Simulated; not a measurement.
The system is CsCaH3.

```xyz
5
Lattice="4.6212 0.0000 0.0000 0.0000 4.6212 0.0000 0.0000 0.0000 4.6212" Properties=species:S:1:pos:R:3 pbc="T T T"
Cs    0.0000    0.0000    0.0000
Ca    2.3106    2.3106    2.3106
H     2.3106    2.3106    0.0000
H     0.0000    2.3106    2.3106
H     2.3106    0.0000    2.3106
```

The cell comes from a database or a generator and needn't be the stable form of this composition.

| Item | Value |
| --- | --- |
| Program | unnamed code |
| Task | relaxation of cell and atoms |
| Functional | PBE |
| Dispersion | D3(BJ) |
| Potentials or basis | built-in PAW |
| Cutoff | 420 eV (not typed: the program's choice for these potentials) |
| k mesh | 6 × 6 × 6 |
| Occupations | fermi-dirac, width 0.05 eV |
| Spin | no spin polarisation |

At the start: volume 19.74 Å³/atom.

**Question.** How do energy, volume and symmetry change on relaxing?

**Answer.** It ends after 4 steps and the volume is 18.96 Å³/atom (-4.0 %); space group Pm-3m (No. 221, to 0.05 Å).

Step by step:
| step | energy change (eV) | largest force (eV/Å) | volume (Å³) |
| --- | --- | --- | --- |
| 1 | 0.0000 | 0.0000 | 98.69 |
| 2 | -0.0128 | 0.0000 | 95.19 |
| 3 | -0.0130 | 0.0000 | 94.78 |
| 4 | -0.0118 | 0.0000 | 94.78 |

Final structure:
```xyz
5
Lattice="4.5593 0.0000 0.0000 0.0000 4.5593 0.0000 0.0000 0.0000 4.5593" Properties=species:S:1:pos:R:3 pbc="T T T"
Cs    0.0000    0.0000    0.0000
Ca    2.2797    2.2797    2.2797
H     2.2797    2.2797    0.0000
H     0.0000    2.2797    2.2797
H     2.2797    0.0000    2.2797
```

Caveat: the plane-wave basis is chosen anew once the cell has moved, so the energies of steps on either side of that aren't comparable.

The PBE+D3(BJ) cell relaxation behind this (5 atoms in its input) took 4.1 s on 2 threads of Arm Neoverse V2, with a peak memory of 0.35 GiB. Command: `dft run input.yaml --threads 2 --pin off --max-ram 5632MiB --backend cpu --events-out ev --progress --plain --runs-dir out`. The host was shared with other jobs. The program was a development build.
